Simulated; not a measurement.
GeS2, one cell by several methods

```
CELL_PARAMETERS angstrom
-2.74000 2.74000 4.57150
2.74000 -2.74000 4.57150
2.74000 2.74000 -4.57150
ATOMIC_POSITIONS crystal
Ge 0.00000 0.00000 0.00000
Ge 0.75000 0.25000 0.50000
S 0.37500 0.36370 0.48870
S 0.63630 0.12500 0.01130
S 0.87500 0.88630 0.51130
S 0.11370 0.62500 0.98870
```

Atom numbers follow the list: Ge1, Ge2, S3, S4, S5, S6.

The cell is COD entry 1528803, as deposited and not checked against the literature; nothing was relaxed.

Methods: DFT, PBE, PAW with the program's default frozen-core files, scalar-relativistic; DFT, PBE, all-electron PAW with datasets made for the crystal, scalar-relativistic; DFT, PBE, all-electron LAPW, scalar-relativistic.

For PAW: a Γ-centred 4×4×5 k mesh, Fermi–Dirac smearing of 0.03 eV, cutoff 420 eV, no spin polarisation; this mesh doesn't keep the crystal's whole symmetry, which leaves small spurious terms. The crystal-made all-electron datasets (AE datasets) take a cutoff of 280 eV at this cell. LAPW targets a basis error of 0.5 meV/atom. The runs share mesh, smearing and spin set-up. Plane-wave (PAW) pressures include the program's estimate of the Pulay term.

Stress and pressure are positive in compression.

Levels count from the top of the valence band.

```csv
quantity,PAW,AE datasets,LAPW
pressure (GPa),4.54,4.52,4.53
stress xx (GPa),4.86,4.84,4.84
stress zz (GPa),3.91,3.90,3.90
"force on S3, x (eV/Å)",0.464,0.459,0.459
band gap (eV),2.522,2.525,2.525
highest filled level at Γ (eV),0.000,0.000,0.000
lowest empty level at Γ (eV),2.796,2.809,2.809
highest filled level at N (eV),-0.296,-0.296,-0.296
lowest empty level at N (eV),3.214,3.218,3.218
```

Time and hardware: 3 timed runs behind this (inputs of 6 atoms) needed 87 s to 4.6 min of wall time each, on 2 threads (processor not recorded). The program was a development build.
